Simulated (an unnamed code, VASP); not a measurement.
## HCl: VASP beside the unnamed code

```
H Cl
1.0
     3.88953    0.00000    0.00000
     0.00000    3.90182    0.00000
     0.00000    0.00000    5.30598
H Cl
2 2
Direct
  0.00000 0.00000 0.71154
  0.50000 0.50000 0.21154
  0.00000 0.00000 0.95646
  0.50000 0.50000 0.45646
```

Alike in both runs: task single point; functional PBEsol; k mesh 6 × 6 × 4; occupations gaussian, width 0.02 eV; no spin polarisation.

```csv
,VASP,unnamed code
version,VASP 6.6.1,unnamed code
potentials or method,"VASP PAW PBE potentials, release 64 (H, Cl)","scalar-relativistic, plane waves, PAW"
plane-wave cutoff (eV),520,420
valence electrons in the cell,16,16
```

|  | VASP | unnamed code | unnamed code less VASP |
| --- | --- | --- | --- |
| gap on the k mesh at the Fermi level (eV) | 5.08 | 5.05 | -0.026 |
| least direct gap on the mesh (eV) | 5.08 | 5.05 | -0.026 |
| pressure (GPa) | -0.2 | 0.0 | +0.25 |
| largest component of the traceless stress (GPa) | 0.37 | 0.03 | -0.333 |
| rms of the force components (eV/Å) | 0.058 | 0.001 | -0.0579 |

Atom by atom the forces differ by 0.058 eV/Å (rms over components).

Caveats: the PAW data sets were made with another functional, which shifts forces and pressure a little (VASP). A k mesh can miss the band edges. Expect the measured gap to be larger: semilocal functionals such as PBEsol lack the derivative discontinuity.

Time and hardware:

|  | VASP | unnamed code |
| --- | --- | --- |
| wall time | not given | 16 s |
| run on | 1 core | 1 thread |
| processor | Intel Xeon Platinum 8375C (Ice Lake) | not recorded |
| launch command | `mpirun -np 1 vasp_std > vasp.out` | `dft run input.yaml --threads 1 --pin off --max-ram 1331MiB --backend cpu --events-out ev --progress --plain --runs-dir out` |

Each time is that of a single run on a host shared with other jobs, which can slow it. A time includes anything else that the run computed. The unnamed code was a development build.
